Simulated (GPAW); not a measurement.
# TaS2 (P-3m1) in GPAW: further runs

One crystal, TaS2, is run at these levels: PBEsol+U, RPBE+D3(BJ)+ATM+U, PBE+U; tasks: single point, relaxation of cell and atoms.

Everything below comes from runs of GPAW 26.7.0. Logs are shortened: lines on timing, memory, paths and dates and some standing lists are left out, and cuts for length are marked. The log counts tension as positive stress, the text compression.

### Step 1. Starting point

The structure is trigonal, space group P-3m1 (No. 164). The conventional cell has a = 3.350 Å, b = 3.350 Å, c = 5.860 Å, α = 90.00°, β = 90.00°, γ = 120.00°. Around Ta (site symmetry -3m) lie 6 S at 2.43 Å. S (site symmetry 3m) is surrounded by 3 Ta at 2.43 Å.

### Step 2. Single point, PBEsol+U

File run.py:

```python
from ase.dft.bandgap import bandgap
from ase.io import read, write
from ase.units import GPa
from gpaw import GPAW, PW, setup_paths

setup_paths.insert(0, '.')

atoms = read('POSCAR')

calc = GPAW(mode=PW(450),
            xc='PBEsol',
            kpts={'size': (7, 7, 4), 'gamma': True},
            occupations={'name': 'fermi-dirac', 'width': 0.01},
            setups={'Ta': ':d,7.0'},
            nbands=25,
            convergence={'density': 1e-05, 'energy': 1e-05},
            maxiter=150,
            txt='gpaw.txt')
atoms.calc = calc
energy = atoms.get_potential_energy()
forces = atoms.get_forces()
stress = atoms.get_stress()
calc.write('gs.gpw')
write('result.traj', atoms)
print(f'Energy: {energy:.6f} eV')
print('Forces (eV/A):')
print(forces.round(4))
print('Stress (GPa):', (stress / GPa).round(3))
print('Fermi level:', round(calc.get_fermi_level(), 4), 'eV')
print(f'Gap: {bandgap(calc)[0]:.4f} eV, direct: {bandgap(calc, direct=True)[0]:.4f} eV')
```

File POSCAR:

```
TaS2
1.0
    3.3500000000      0.0000000000      0.0000000000
   -1.6750000000      2.9011851027      0.0000000000
    0.0000000000      0.0000000000      5.8600000000
Ta S
1 2
Direct
    0.0000000000      0.0000000000      0.0000000000
    0.6666666667      0.3333333333      0.7500000000
    0.3333333333      0.6666666667      0.2500000000
```

Potentials or basis: PAW data sets generated in the run's folder for this functional, pw.

The run is started by

```bash
> gpaw-setup -f PBEsol S Ta
> OMP_NUM_THREADS=1 python run.py
```

gpaw.txt:

```text
__  _  _
 | _ |_)|_||  |
 |__||  | ||/\| - 26.7.0

Input parameters:
  mode=PW(ecut=450.00000000000006),
  convergence={'density': 1e-05, 'energy': 1e-05},
  kpts=MonkhorstPack(size=(7, 7, 4), gamma=True),
  maxiter=150,
  nbands=25,
  occupations=Occupations(name='fermi-dirac', width=0.01),
  setups={'Ta': ':d,7.0'},
  xc=XC(name='PBEsol')

Diagonalizing LCAO Hamiltonian
Converting LCAO to pw mode

            S

         S

       Ta

Atoms  # Å, Bohr magnetons
|   | symbol |         x |        y |        z |    initial magnetic moments |
|---|--------|-----------|----------|----------|-----------------------------|
| 0 |     Ta |  0.000000 | 0.000000 | 0.000000 | ( 0.0000,  0.0000,  0.0000) |
| 1 |      S |  1.675000 | 0.967062 | 4.395000 | ( 0.0000,  0.0000,  0.0000) |
| 2 |      S | -0.000000 | 1.934123 | 1.465000 | ( 0.0000,  0.0000,  0.0000) |

Unit cell  # Å
| periodic |         x |        y |        z |  lengths |     angles |
|----------|-----------|----------|----------|----------|------------|
|      yes |  3.350000 | 0.000000 | 0.000000 | 3.350000 |  90.000000 |
|      yes | -1.675000 | 2.901185 | 0.000000 | 3.350000 |  90.000000 |
|      yes |  0.000000 | 0.000000 | 5.860000 | 5.860000 | 120.000000 |

Number of symmetries: 12
Symmetry operations  # r_c * U_cc + t_c -> r_c
|    | kind |            matrix            |
|----|------|------------------------------|
|  0 |  σ   |  1, 1, 0,  0,-1, 0,  0, 0, 1 |
|  1 |  S6  |  1, 1, 0, -1, 0, 0,  0, 0,-1 |
|  2 |  E   |  1, 0, 0,  0, 1, 0,  0, 0, 1 |
|  3 |  C2  |  1, 0, 0, -1,-1, 0,  0, 0,-1 |
|  4 |  C2  |  0, 1, 0,  1, 0, 0,  0, 0,-1 |
|  5 |  C3  |  0, 1, 0, -1,-1, 0,  0, 0, 1 |
|  6 |  S6  |  0,-1, 0,  1, 1, 0,  0, 0,-1 |
|  7 |  σ   |  0,-1, 0, -1, 0, 0,  0, 0, 1 |
|  8 |  σ   | -1, 0, 0,  1, 1, 0,  0, 0, 1 |
|  9 |  i   | -1, 0, 0,  0,-1, 0,  0, 0,-1 |
| 10 |  C3  | -1,-1, 0,  1, 0, 0,  0, 0, 1 |
| 11 |  C2  | -1,-1, 0,  0, 1, 0,  0, 0,-1 |

BZ-sampling:
  Number of BZ points: 196
  Number of IBZ points: 28

  Monkhorst-Pack size: [7, 7, 4]
  Monkhorst-Pack shift: [0.0, 0.0, 0.125]

K-points  # in reciprocal-cell coordinates
|     |                                coordinates |     weight |
|-----|--------------------------------------------|------------|
|   0 | (  0.00000000,   0.00000000,   0.00000000) | 0.00510204 |
|   1 | (  0.00000000,   0.00000000,   0.25000000) | 0.01020408 |
|   2 | (  0.00000000,   0.00000000,   0.50000000) | 0.00510204 |
|   3 | (  0.14285714,   0.00000000,  -0.25000000) | 0.03061224 |
|   4 | (  0.14285714,   0.00000000,   0.00000000) | 0.03061224 |
|   5 | (  0.14285714,   0.00000000,   0.25000000) | 0.03061224 |
|   6 | (  0.14285714,   0.00000000,   0.50000000) | 0.03061224 |
|   7 | (  0.28571429,  -0.14285714,   0.00000000) | 0.03061224 |
|   8 | (  0.28571429,  -0.14285714,   0.25000000) | 0.06122449 |
|   9 | (  0.28571429,  -0.14285714,   0.50000000) | 0.03061224 |
| ... |                                            |            |
|  27 | (  0.42857143,   0.42857143,   0.50000000) | 0.03061224 |

Plane wave coefficients: 1263
Cutoff: 450.00000000000006 eV

Spin-components: 1 (collinear spins)
Bands:           25
Projectors:      16
Spin-degeneracy: 2
Datatype:        complex128

Density:
  Valence electrons: 25.0
  Components: 1
  Grid points: [18 18 30]
  Charge: 0.0  # |e|

Potential:
  Grid points: [18 18 30]

species:
  Ta:
    name:    Tantalum
    Z:       73.0
    valence: 13
    core:    60
    charge:  0.0  # [|e|]
    Hubbard: {U: 7.0,  # eV
              l: 2,
              scale: True}
    compensation charges:
      type: gauss
      rc: 0.42  # [Å]
      lmax: 2
    cutoffs:
      filter: 2.36  # [Å]
      core: 3.45  # [Å]
    projectors
    | kind |    occ | energy [eV] | rcut [Å] |
    |------|--------|-------------|----------|
    |   5s |  2.000 |     -72.818 |    1.365 |
    |   6s |  2.000 |      -5.457 |    1.365 |
    |   5p |  6.000 |     -39.444 |    1.349 |
    |   6p |  0.000 |      -1.369 |    1.349 |
    |   5d |  3.000 |      -3.632 |    1.307 |
    |    d |        |      23.579 |    1.307 |

    Using partial waves for Ta as LCAO basis

  S:
    name:    Sulfur
    Z:       16.0
    valence: 6
    core:    10
    charge:  0.0  # [|e|]
    compensation charges:
      type: gauss
      rc: 0.24  # [Å]
      lmax: 2
    cutoffs:
      filter: 1.77  # [Å]
      core: 1.66  # [Å]
    projectors
    | kind |    occ | energy [eV] | rcut [Å] |
    |------|--------|-------------|----------|
    |   3s |  2.000 |     -17.192 |    0.974 |
    |   3p |  4.000 |      -6.978 |    0.979 |
    |    s |        |      10.020 |    0.974 |
    |    p |        |      20.234 |    0.979 |
    |    d |        |       0.000 |    0.900 |

    Using partial waves for S as LCAO basis

Reference energy: -445726.538969  # eV

eigensolver:
  PPCG
  Converge bands: occupied
  niter=2

density mixing:
  MSR1-Mixer
  Pratt-step length: 0.05
  Maximum mixing coefficient: 0.75
  Old densities: 10
  SVD Regularization: 0.005
  Good broyden scale: 1.0
  Trust region scale: 1.0
  Backstep threshold: 4.0
  History deletion threshold: 6.0
  Fourier metric: weight=20.0, sigma=0.015

occupation numbers:
  Fermi-Dirac:
    width: 0.0100  # eV

poisson solver:
  ecut: 3600.0000000000005  # eV

xc functional:
  name: PBEsol with 2 nearest neighbor stencil

convergence criteria:
- Maximum integral of absolute [dens]ity change: 1e-05 electrons / valence electron
- Maximum [total energy] change in last 3 cyles: 1e-05 eV / valence electron
- Maximum integral of absolute [eigenst]ate change: 4e-08 eV^2 / valence electron
maximum number of iterations: 150

SCF iterations
|iter     | |      energy | eigst |  dens |
|---------|-|-------------|-------|-------|
|iter:   1| |  -16.260889 | +0.25 |       |
|iter:   2| |  -15.980495 | -1.78 | -1.01 |
|iter:   3| |  -15.069054 | -1.25 | -1.06 |
|iter:   4| |  -15.095210 | -2.81 | -1.61 |
|iter:   5| |  -15.112282 | -3.26 | -1.86 |
|iter:   6| |  -15.124523 | -3.67 | -2.14 |
|iter:   7| |  -15.129172 | -4.16 | -2.81 |
|iter:   8| |  -15.130668 | -4.67 | -3.16 |
|iter:   9| |  -15.130885 | -5.24 | -3.53 |
|iter:  10| |  -15.130916c| -5.71 | -3.80 |
|iter:  11| |  -15.130879c| -6.30 | -4.11 |
|iter:  12| |  -15.130866c| -7.02 | -4.38 |
|iter:  13| |  -15.130862c| -8.34c| -5.06c|

Converged in 13 steps
Energy contributions relative to reference atoms: (reference = -445726.538969)

Energy contributions:
  Kinetic:          23.012094
  Coulomb:         -24.066898
  Zero:             -0.035504
  External:          0.000000
  Xc:              -14.039628
  Entropy:          -0.001851
  Spinorbit:         0.000000
  ----------------------------
  Free energy:     -15.131788
  Extrapolated:    -15.130862

dipole moment: (-6.056400, -10.489992, -21.188360)  # |e|*Ang

Fermi level: 8.789
Eigenvalues  # (at kpt = [0.000, 0.000, 0.000])
| band index |      eig [eV] | occ [0-2] |
|------------|---------------|-----------|
|          0 |       -61.783 |     2.000 |
|        ... |               |           |
|          4 |        -7.110 |     2.000 |
|          5 |        -4.930 |     2.000 |
|          6 |         1.203 |     2.000 |
|          7 |         4.039 |     2.000 |
|          8 |         4.039 |     2.000 |
|          9 |         6.799 |     2.000 |
[... 8 lines left out ...]
|         18 |        13.443 |     0.000 |
|         19 |        16.841 |     0.000 |
|        ... |               |           |
|         24 |        21.954 |     0.000 |

No gap
No difference between direct/indirect transitions

Forces  # eV/Ang
|       x |       y |        z |
|---------|---------|----------|
| 0.00000 | 0.00000 |  0.00000 |  # Ta   0
| 0.00000 | 0.00000 | -1.56321 |  # S    1
| 0.00000 | 0.00000 |  1.56321 |  # S    2

Stress tensor  # eV/Ang^3
|         x |         y |         z |
|-----------|-----------|-----------|
| -0.071167 |  0.000000 |  0.000000 |
|  0.000000 | -0.071167 | -0.000000 |
|  0.000000 | -0.000000 | -0.081618 |

# Writing to gs.gpw (mode='')
```

It took 34 s on 1 thread of Arm Neoverse V1, shared host; peak memory 0.15 GiB.

What came out:

```yaml
Free_energy: -15.1318 eV
Pressure: 12.0 GPa
Largest_force: 1.563 eV/Å
Band_gap_on_the_k_mesh: none (metal or under the smearing width)
```

Forces in eV/Å, atoms in the order of the input:
```
Ta   0.000  0.000  0.000
S    0.000  0.000 -1.563
S    0.000  0.000  1.563
```

Levels at points of the mesh, in eV from the Fermi level:
```tsv
k point	band 9	band 10	band 11	band 12	band 13	band 14	band 15	band 16
(0.00, 0.00, 0.00)	-4.75	-1.99	-1.44	-1.44	0.07	0.07	0.56	3.62
(0.00, 0.00, 0.50)	-4.72	-4.26	-1.57	-1.57	0.05	0.05	1.47	4.02
```

Caveat: the cutoff is short for stress and forces, so pressures can be off by a GPa or more; this functional lacks dispersion, which binds the layers, so the pressure and a relaxed spacing across them are unreliable; U without spin polarisation on a metal has little footing.

### Step 3. Relaxation of cell and atoms, RPBE+D3(BJ)+ATM+U

File run.py:

```python
from ase import Atoms
from ase.calculators.mixing import SumCalculator
from ase.filters import FrechetCellFilter
from ase.io import write
from ase.optimize import BFGS
from dftd3.ase import DFTD3
from gpaw import GPAW, PW

atoms = Atoms(['Ta', 'S', 'S'],
              cell=[[3.35, 0.0, 0.0],
                    [-1.675, 2.9011851027, 0.0],
                    [0.0, 0.0, 5.86]],
              scaled_positions=[[0.0, 0.0, 0.0],
                                [0.6666666667, 0.3333333333, 0.75],
                                [0.3333333333, 0.6666666667, 0.25]],
              pbc=True)

calc = GPAW(mode=PW(600),
            xc='RPBE',
            kpts={'size': (7, 7, 4), 'gamma': True},
            occupations={'name': 'fermi-dirac', 'width': 0.05},
            setups={'Ta': '5:d,2.0,0'},
            nbands=-13,
            convergence={'density': 1e-05, 'energy': 1e-05},
            eigensolver='ppcg',
            random=True,
            maxiter=80,
            txt='gpaw.txt')
atoms.calc = SumCalculator([calc, DFTD3(damping='d3bj', params_tweaks=dict(method='rpbe', atm=True))])
opt = BFGS(FrechetCellFilter(atoms), trajectory='relax.traj', logfile='-')
done = opt.run(fmax=0.02, steps=40)
calc.write('gs.gpw')
write('result.traj', atoms)
print('Converged:', done)
print('Cell:', atoms.cell.cellpar().round(4))
print('Volume:', round(atoms.get_volume(), 4))
print(atoms.get_scaled_positions().round(5))
```

Potentials or basis: the program's PAW data sets (release 1.2.1) made for this functional, other valence, pw.

The run is started by

```bash
> OMP_NUM_THREADS=1 python run.py
```

Run time: 2.5 min. Hardware: 1 thread of Arm Neoverse V2, shared host; peak memory 0.27 GiB.

Results (log left out):

- Free energy: -24.0909 eV
- Relaxed volume: 15.51 Å³/atom
- Relaxed cell: a = 3.164 Å, b = 3.164 Å, c = 5.370 Å, α = 90.00°, β = 90.00°, γ = 120.00°
- Space group after relaxing (to 0.05 Å): P-3m1 (No. 164)
- Energy gained by relaxing: 177.3 meV/atom
- Ionic steps: 9
- Pressure after relaxing: -0.1 GPa
- Largest force after relaxing: 0.010 eV/Å
- Band gap on the k mesh: none (metal or under the smearing width)
- Dispersion energy per atom: -2.464 eV

Forces on the atoms (eV/Å):
```
Ta   0.000  0.000  0.000
S    0.000  0.000 -0.010
S    0.000  0.000  0.010
```

The path:
| step | energy change (eV) | largest force (eV/Å) | pressure (GPa) | volume (Å³) |
| --- | --- | --- | --- | --- |
| 1 | 0.0000 | 1.4489 | -0.92 | 56.95 |
| 2 | -0.0698 | 1.0834 | -2.97 | 56.86 |
| 3 | -0.2439 | 0.3559 | -9.75 | 55.41 |
| 4 | -0.2917 | 0.3678 | -8.87 | 54.35 |
| 5 | -0.4043 | 0.2371 | -0.10 | 49.64 |
| 6 | -0.4118 | 0.2482 | -0.10 | 49.55 |
| 7 | -0.5252 | 0.2176 | 0.76 | 46.95 |
| 8 | -0.5276 | 0.0283 | 0.61 | 45.96 |
| 9 | -0.5319 | 0.0097 | -0.08 | 46.54 |

Final structure:
```xyz
3
Lattice="3.1635 0.0000 0.0000 -1.5818 2.7397 0.0000 0.0000 0.0000 5.3696" Properties=species:S:1:pos:R:3 pbc="T T T"
Ta    0.0000    0.0000    0.0000
S     1.5818    0.9132    3.7518
S     0.0000    1.8265    1.6178
```

Levels at points of the mesh, in eV from the Fermi level:
| k point | band 4 | band 5 | band 6 | band 7 | band 8 | band 9 | band 10 | band 11 | band 12 | band 13 |
| --- | --- | --- | --- | --- | --- | --- | --- | --- | --- | --- |
| (0.00, 0.00, 0.00) | -3.44 | -3.44 | -0.69 | -0.15 | -0.08 | -0.08 | 0.63 | 0.63 | 3.15 | 3.15 |
| (0.00, 0.00, 0.50) | -4.90 | -3.25 | -3.25 | -0.84 | -0.84 | 0.50 | 0.50 | 1.32 | 4.67 | 4.67 |

Caveat: the real-space grid changes only in steps as the cell moves; the volume moved by over 15 % at a fixed basis, so the end points are rough; the volume moved by -18 % from the deposited cell, more than functionals usually miss; U without spin polarisation on a metal has little footing.

### Step 4. Single point, PBE+U (cell strained at random at fixed volume)

File run.py:

```python
from ase.dft.bandgap import bandgap
from ase.io import read, write
from ase.units import GPa
from gpaw import GPAW, PW

atoms = read('TaS2.xyz')

calc = GPAW(mode=PW(500),
            xc='PBE',
            kpts={'size': (8, 7, 4), 'gamma': True},
            occupations={'name': 'fermi-dirac', 'width': 0.05},
            setups={'Ta': ':d,4.5'},
            nbands=25,
            convergence={'density': 1e-05, 'energy': 1e-05},
            maxiter=80,
            txt='gpaw.txt')
atoms.calc = calc
energy = atoms.get_potential_energy()
forces = atoms.get_forces()
stress = atoms.get_stress()
calc.write('gs.gpw')
write('result.traj', atoms)
print(f'Energy: {energy:.6f} eV')
print('Forces (eV/A):')
print(forces.round(4))
print('Stress (GPa):', (stress / GPa).round(3))
print('Fermi level:', round(calc.get_fermi_level(), 4), 'eV')
print(f'Gap: {bandgap(calc)[0]:.4f} eV, direct: {bandgap(calc, direct=True)[0]:.4f} eV')
```

File TaS2.xyz:

```xyz
3
Lattice="3.3429250000 -0.0666980000 -0.0223030000 -1.7292250000 2.9517210000 -0.0472580000 -0.0390130000 -0.1179790000 5.8427790000" Properties=species:S:1:pos:R:3 pbc="T T T"
Ta     0.0000000000      0.0000000000      0.0000000000
S      1.6229485835      0.8509574166      4.3514629167
S     -0.0482615835      1.9160865834      1.4217550833
```

Potentials or basis: GPAW PAW data sets (gpaw-data 1.2.1), pw.

The run is started by

```bash
> OMP_NUM_THREADS=1 python run.py
```

It took 1.8 min on 1 thread of Arm Neoverse V1, shared host; peak memory 0.23 GiB.

Results (log left out):

```
Free energy            : -16.2005 eV
Pressure               : 14.3 GPa
Largest force          : 1.672 eV/Å
Band gap on the k mesh : none (metal or under the smearing width)
```

Forces on the atoms (eV/Å):
```
Ta   0.000  0.000  0.000
S    0.118 -0.560 -1.571
S   -0.118  0.560  1.571
```

Stress tensor (GPa, compression positive):
```
11.49  2.33 -1.09
 2.33 15.78  4.61
-1.09  4.61 15.71
```

Levels at points of the mesh, in eV from the Fermi level:
```tsv
k point	band 9	band 10	band 11	band 12	band 13	band 14	band 15	band 16	band 17	band 18
(0.00, 0.00, 0.00)	-4.34	-1.74	-1.38	-1.09	-0.36	0.30	0.60	3.69	3.87	4.63
(0.00, 0.00, 0.50)	-4.32	-3.97	-1.54	-1.21	-0.39	0.35	1.40	4.10	4.31	4.87
(0.50, 0.00, 0.00)	-4.86	-4.65	-3.76	-2.99	-0.72	2.78	3.36	4.05	4.78	4.78
(0.50, 0.00, 0.50)	-4.98	-4.73	-2.71	-2.49	-0.97	2.77	3.36	3.77	3.98	4.86
```

Caveat: the cutoff is short for stress and forces, so pressures can be off by a GPa or more; U without spin polarisation on a metal has little footing. The run has no spin-orbit coupling, so splittings on Ta are missing.

### Step 5. Single point, PBEsol+U

Changes to run.py since step 4:

```diff
@@ -3,11 +3,13 @@
 from ase.units import GPa
-from gpaw import GPAW, PW
+from gpaw import GPAW, PW, setup_paths
 
-atoms = read('TaS2.xyz')
+setup_paths.insert(0, '.')
 
-calc = GPAW(mode=PW(500),
-            xc='PBE',
-            kpts={'size': (8, 7, 4), 'gamma': True},
+atoms = read('POSCAR')
+
+calc = GPAW(mode=PW(450),
+            xc='PBEsol',
+            kpts={'size': (7, 7, 4), 'gamma': True},
             occupations={'name': 'fermi-dirac', 'width': 0.05},
-            setups={'Ta': ':d,4.5'},
+            setups={'Ta': ':d,7.0'},
             nbands=25,
```

POSCAR is that of step 2.

Potentials or basis: PAW data sets generated in the run's folder for this functional, pw.

The run is started by

```bash
> gpaw-setup -f PBEsol S Ta
> OMP_NUM_THREADS=1 python run.py
```

Run time: 34 s. Hardware: 1 thread of Arm Neoverse V1, shared host; peak memory 0.15 GiB.

Results (log left out):

| Property | Result |
| --- | --- |
| Free energy | -15.1485 eV |
| Pressure | 12.1 GPa |
| Largest force | 1.368 eV/Å |
| Band gap on the k mesh | none (metal or under the smearing width) |

Forces on the atoms (eV/Å):
```
Ta   0.000  0.000  0.000
S    0.000  0.000 -1.368
S    0.000  0.000  1.368
```

Stress tensor (GPa, compression positive):
```
12.35  0.00  0.00
 0.00 12.35  0.00
 0.00  0.00 11.62
```

Levels at points of the mesh, in eV from the Fermi level:
| k point | band 11 | band 12 | band 13 | band 14 | band 15 | band 16 |
| --- | --- | --- | --- | --- | --- | --- |
| (0.00, 0.00, 0.00) | -1.41 | -1.41 | -0.06 | -0.06 | 0.80 | 3.72 |
| (0.00, 0.00, 0.50) | -1.54 | -1.54 | -0.08 | -0.08 | 1.69 | 4.12 |

Caveat: the cutoff is short for stress and forces, so pressures can be off by a GPa or more; this functional lacks dispersion, which binds the layers, so the pressure and a relaxed spacing across them are unreliable; U without spin polarisation on a metal has little footing. The run has no spin-orbit coupling, so splittings on Ta are missing.

### Step 6. Summary

```csv
task,level,potentials or basis,U,cell,k mesh,cutoff (eV),smearing,maxiter,U projector left unscaled,convergence,random start of the orbitals,eigensolver,other keys,gap on the mesh (eV),pressure (GPa),largest force (eV/Å)
single point,PBEsol+U,"PAW data sets generated in the run's folder for this functional, pw",Ta d U = 7 eV,as given,7 × 7 × 4,450,fermi-dirac 0.01 eV,150,-,-,-,-,-,none,12.0,1.56
relaxation of cell and atoms,RPBE+D3(BJ)+ATM+U,"the program's PAW data sets (release 1.2.1) made for this functional, other valence, pw",Ta d U = 2 eV,relaxed,7 × 7 × 4,600,fermi-dirac 0.05 eV,80,yes,density=1e-05 energy=1e-05,yes,ppcg,"several, not listed",none,-0.1,0.01
single point,PBE+U,"GPAW PAW data sets (gpaw-data 1.2.1), pw",Ta d U = 4.5 eV,cell strained at random at fixed volume,8 × 7 × 4,500,fermi-dirac 0.05 eV,80,-,-,-,-,-,none,14.3,1.67
single point,PBEsol+U,"PAW data sets generated in the run's folder for this functional, pw",Ta d U = 7 eV,as given,7 × 7 × 4,450,fermi-dirac 0.05 eV,80,-,-,-,-,-,none,12.1,1.37
```

Alike in all rows: no spin polarisation.

Caveats: U without spin polarisation on a metal has little footing; the cutoff is short for stress and forces, so pressures can be off by a GPa or more (some runs); this functional lacks dispersion, which binds the layers, so the pressure and a relaxed spacing across them are unreliable (some runs); the real-space grid changes only in steps as the cell moves (some runs); the volume moved by over 15 % at a fixed basis, so the end points are rough (some runs); the volume moved by -18 % from the deposited cell, more than functionals usually miss (some runs).

Total energies depend on the potentials used, so only differences within one code and one set of settings carry meaning.
